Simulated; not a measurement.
# MgZnO2: the effect of functional

The system is MgZnO2.

```
Zn Mg O
1.0
     3.30570    0.00000    0.00000
    -1.65285    2.86282    0.00000
     0.00000    0.00000    5.20910
Zn Mg O
1 1 2
Direct
  0.66667 0.33333 0.00318
  0.33333 0.66667 0.49674
  0.66667 0.33333 0.38934
  0.33333 0.66667 0.88273
```

The cell comes from a database or a generator and needn't be the stable form of this composition.

Alike in all runs:

- Program: an electronic-structure code
- Task: band structure
- Potentials or basis: all-electron LAPW, scalar-relativistic
- Cutoff: 381 eV (chosen from the basis error)
- Basis error allowed: 0.002 eV/atom
- k mesh: 9 × 9 × 5
- Occupations: fermi-dirac, width 0.05 eV
- Spin: no spin polarisation

Question: One run gave: gap on the mesh 1.73 eV; pressure -0.7 GPa; largest force 0.03 eV/Å. Which functional did it use?
A. PBE
B. PBEsol
C. r2SCAN
D. LDA

Answer: A.

```csv
functional,gap on the mesh (eV),pressure (GPa),largest force (eV/Å)
PBE,1.73,-0.7,0.03
LDA,1.65,-9.7,0.24
PBEsol,1.63,-5.1,0.17
r2SCAN,2.22,-5.4,0.12
```

Wall time of the runs with 4 atoms in the input: LDA band structure, 44 s; PBEsol band structure, 47 s; PBE band structure, 48 s; r2SCAN band structure, 52 s. They ran on 2 threads of Intel Xeon at 2.7 GHz. Each time covers all that its run computed. The hosts were shared, so the times are rough. The program was a development build.
